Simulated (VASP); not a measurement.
**Al3Cu2: single point with PBE**

The system is Al3Cu2.

```
Cu Al
1.0
     4.09195    0.00000    0.00000
    -2.04598    3.54373    0.00000
     0.00000    0.00000    4.99278
Cu Al
2 3
Direct
  0.66979 0.33182 0.16768
  0.32861 0.66354 0.84105
  0.65997 0.32290 0.65487
  0.34223 0.66332 0.35039
  0.01813 0.00495 0.99980
```

The cell comes from a database or a generator and needn't be the stable form of this composition.

The cell isn't the ideal one: atoms moved at random, drawn with an rms of 0.05 Å.

```yaml
Program: VASP 6.6.1
Task: single point
Functional: PBE
Potentials_or_basis: VASP PAW PBE potentials, release 64 (Cu, Al)
Cutoff: 520 eV
k_mesh: 8 × 8 × 6
Occupations: fermi-dirac, width 0.05 eV
Spin: no spin polarisation
```

```json
{"Pressure": "4.3 GPa", "Largest force": "0.599 eV/Å", "Band gap on the k mesh": "none (metal or under the smearing width)"}
```

Forces in eV/Å, atoms in the order of the input:
```
Cu   0.274  0.081 -0.129
Cu   0.256  0.003 -0.014
Al   0.121  0.155 -0.128
Al  -0.112  0.013  0.197
Al  -0.539 -0.252  0.074
```

Stress tensor (GPa, compression positive):
```
 4.14 -0.51 -0.06
-0.51  4.56 -0.01
-0.06 -0.01  4.27
```

Levels at points of the mesh, in eV from the Fermi level:
```tsv
k point	band 12	band 13	band 14	band 15	band 16	band 17	band 18	band 19	band 20	band 21
(0.00, 0.00, 0.00)	-3.68	-3.56	-0.16	-0.10	1.36	1.39	2.58	2.93	5.32	5.36
(0.50, 0.00, 0.00)	-4.07	-3.01	-2.96	-2.50	-0.77	-0.04	0.45	2.98	3.87	4.76
(0.00, 0.50, 0.00)	-4.06	-3.00	-2.96	-2.50	-0.80	-0.05	0.45	2.98	3.91	4.81
(0.50, 0.50, 0.00)	-4.06	-3.00	-2.96	-2.49	-0.81	-0.06	0.45	2.98	3.92	4.80
(0.00, 0.00, 0.50)	-4.14	1.11	1.27	1.39	1.43	1.86	2.43	2.47	2.48	3.24
(0.50, 0.00, 0.50)	-4.17	-4.06	-3.49	-1.72	-0.16	0.81	0.96	5.20	5.36	5.45
(0.00, 0.50, 0.50)	-4.18	-4.10	-3.50	-1.71	-0.14	0.82	0.97	5.21	5.30	5.51
(0.50, 0.50, 0.50)	-4.18	-4.11	-3.50	-1.71	-0.14	0.82	0.97	5.20	5.29	5.52
```

Run time: 3 min on 1 thread of Intel(R) Xeon(R) 6975P-C (Granite Rapids), with other jobs on the host, peak memory 0.39 GiB.
